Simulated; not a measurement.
# TiPt: stress in a strained cell

Aim: deform TiPt (equal xx and yy strain of +2 %) and compute stress, forces and field gradients with LAPW, PAW and all-electron datasets made for the crystal.

Method: DFT PBEsol, scalar-relativistic.

### Step 1. Starting point

The structure is cubic, space group Pm-3m (No. 221). The conventional cell has a = 3.192 Å, b = 3.192 Å, c = 3.192 Å, α = 90.00°, β = 90.00°, γ = 90.00°. Ti (site symmetry m-3m) is surrounded by 8 Pt at 2.76 Å. Pt (site symmetry m-3m) is surrounded by 8 Ti at 2.76 Å.

Coordinates:

```
Ti Pt
1.0
     3.19200    0.00000    0.00000
     0.00000    3.19200    0.00000
     0.00000    0.00000    3.19200
Ti Pt
1 1
Direct
  0.50000 0.50000 0.50000
  0.00000 0.00000 0.00000
```

Atoms are numbered in the order of the input: Ti1, Pt2.

### Step 2. The deformed structure

Space group Pm-3m before, P4/mmm after.

### Step 3. Full-potential LAPW

Contents of input.yaml:

```yaml
crystal:
  lattice:
    - [3.25584, 0.0, 0.0]
    - [0.0, 3.25584, 0.0]
    - [0.0, 0.0, 3.192]
  atoms:
    - { symbol: Ti, position: [0.5, 0.5, 0.5] }
    - { symbol: Pt, position: [0.0, 0.0, 0.0] }
kpoints:
  mp_grid: { grid: [10, 10, 10] }
  band_path:
    path:
      - [0.0, 0.0, 0.0]
      - [0.0, 0.5, 0.0]
      - [0.5, 0.5, 0.0]
      - [0.0, 0.0, 0.0]
      - [0.0, 0.0, 0.5]
      - [0.0, 0.5, 0.5]
      - [0.5, 0.5, 0.5]
      - [0.0, 0.0, 0.5]
      - [0.0, 0.5, 0.0]
    npoints: 5
scf:
  occupations: { method: fermi_dirac, width: 0.05 }
hamiltonian:
  xc: pbesol
  pseudopotentials: { kind: all_electron, lapw: { basis_error: 0.0005 } }
output:
  forces: true
  stress: true
  eigenvalues: true
```

On the command line:

```sh
dft run input.yaml --threads 1 --pin off --max-ram 3072MiB --backend cpu --events-out ev --progress --plain --runs-dir out
```

### Step 4. Frozen-core PAW

Contents of input.yaml:

```yaml
crystal:
  lattice:
    - [3.25584, 0.0, 0.0]
    - [0.0, 3.25584, 0.0]
    - [0.0, 0.0, 3.192]
  atoms:
    - { symbol: Ti, position: [0.5, 0.5, 0.5] }
    - { symbol: Pt, position: [0.0, 0.0, 0.0] }
kpoints:
  mp_grid: { grid: [10, 10, 10] }
scf:
  occupations: { method: fermi_dirac, width: 0.05 }
hamiltonian:
  xc: pbesol
  pseudopotentials: { kind: paw }
output:
  forces: true
  stress: true
  eigenvalues: true
  efg: { contact_densities: true }
```

### Step 5. Datasets made for this crystal

Changes to input.yaml since step 4:

```diff
@@ -14,3 +14,3 @@
   xc: pbesol
-  pseudopotentials: { kind: paw }
+  pseudopotentials: { kind: all_electron, datasets: crystal }
 output:
```

(Steps that only read results are left out.)

Before running it: what results should come out? Wanted: pressure; largest shear or deviatoric stress.

The runs gave:

| quantity | value |
| --- | --- |
| pressure | LAPW -14.65, PAW -14.64, crystal datasets -14.65 GPa |
| largest shear or deviatoric stress (LAPW) | 0.13 GPa |

**Reading.** The largest part of the stress beyond the pressure is 0.13 GPa in size, in the zz component; the atoms are carried along and not relaxed. No run of the undeformed cell stands beside it, so the pressure holds what the given cell had before the change. PAW: stress within 0.02 GPa of LAPW. Crystal datasets: stress within 0.01 GPa of LAPW. Spin-orbit coupling is left out, though the cell holds Pt; in elements this heavy it can shift bands and gaps by tenths of an eV.

Run times: 3 timed runs behind this (inputs of 2 atoms) took 5.2 to 45 s of wall time each, on one thread of Arm Neoverse V2. The hosts were shared, and the program was a development build.
